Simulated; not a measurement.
A run of the program is set up as follows.

input.yaml

```yaml
crystal:
  lattice:
    - [2.34185, -1.7113, 0.0]
    - [2.34185, 1.7113, 0.0]
    - [-0.8500274268, 0.0, 5.0578693947]
  atoms:
    - { symbol: Cu, position: [0.5, 0.0, 0.5] }
    - { symbol: Cu, position: [0.0, 0.5, 0.0] }
    - { symbol: O, position: [0.4184, 0.5816, 0.75] }
    - { symbol: O, position: [0.5816, 0.4184, 0.25] }
hamiltonian:
  xc: pbe
  pseudopotentials: { kind: paw }
kpoints:
  mp_grid: { grid: [10, 10, 5] }
scf:
  occupations: { method: gaussian, width: 0.027 }
output:
  forces: true
  stress: true
  eigenvalues: true
  write_density: true
  write_potential: true
  elf: true
  volumetric_format: npy
```

Potentials or basis: built-in PAW.

Run with:

```sh
$ dft run input.yaml --threads 2 --pin off --max-ram 5632MiB --backend cpu --events-out ev --progress --plain --runs-dir out
```

Question: Predict the pressure.

Answer: 5.7 GPa.

Question: Estimate the largest force.

Answer: 0.261 eV/Å.

Forces in eV/Å, atoms in the order of the input:
```
Cu   0.000  0.000  0.000
Cu   0.000  0.000  0.000
O    0.000 -0.261  0.000
O    0.000  0.261  0.000
```

Caveat: the pressure holds a Pulay correction of +0.7 GPa for the finite cutoff; the run has no spin polarisation; semilocal functionals often make such compounds metallic where correlation or magnetic order opens a gap, which also shifts bond lengths.

Run time: the PBE single point behind this (4 atoms in its input) took 10 s of wall time on 2 threads of Intel Xeon at 2.5 GHz (Skylake/Cascade Lake), with a peak memory of 0.44 GiB. The host was shared with other jobs. The program was a development build.
